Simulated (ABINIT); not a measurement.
# ZrO2: single point with r2SCAN

The system is ZrO2.

```
Zr O
1.0
     0.00000    2.54507    2.54507
     2.54507    0.00000    2.54507
     2.54507    2.54507    0.00000
Zr O
1 2
Direct
  0.00000 0.00000 0.00000
  0.75000 0.75000 0.75000
  0.25000 0.25000 0.25000
```

Measurements of this composition are mostly on another form, of space group No. 14.

```yaml
Program: ABINIT 10.8.3 (patched build)
Task: single point
Functional: r2SCAN
Potentials_or_basis: JTH PAW PBE v2.0
Cutoff: 762 eV
k_mesh: 5 × 5 × 5
Occupations: fermi-dirac, width 0.05 eV
Spin: no spin polarisation
Fine-grid_cutoff: 1360.57 eV
```

```json
{"Pressure": "-1.2 GPa", "Band gap on the k mesh": "4.08 eV, indirect (least direct gap 4.43 eV)", "Valence electrons inside the program's atomic spheres": "Zr 8.81; O 4.66"}
```

Levels at points of the mesh, in eV from the valence-band top:
```
           k point  band 10  band 11  band 12  band 13  band 14  band 15
(0.00, 0.00, 0.00)    -0.35    -0.35    -0.35     4.08     4.08     7.38
```

Run time: 52 s on 1 thread of Arm Neoverse V1, on a shared host, peak memory 0.14 GiB.

Caveat: the k mesh is coarse (spacing up to 0.43 Å⁻¹), so the values aren't converged; the PAW data sets were made with another functional, which shifts forces and pressure a little; an odd mesh through Γ misses points on the zone boundary, where band edges often lie.
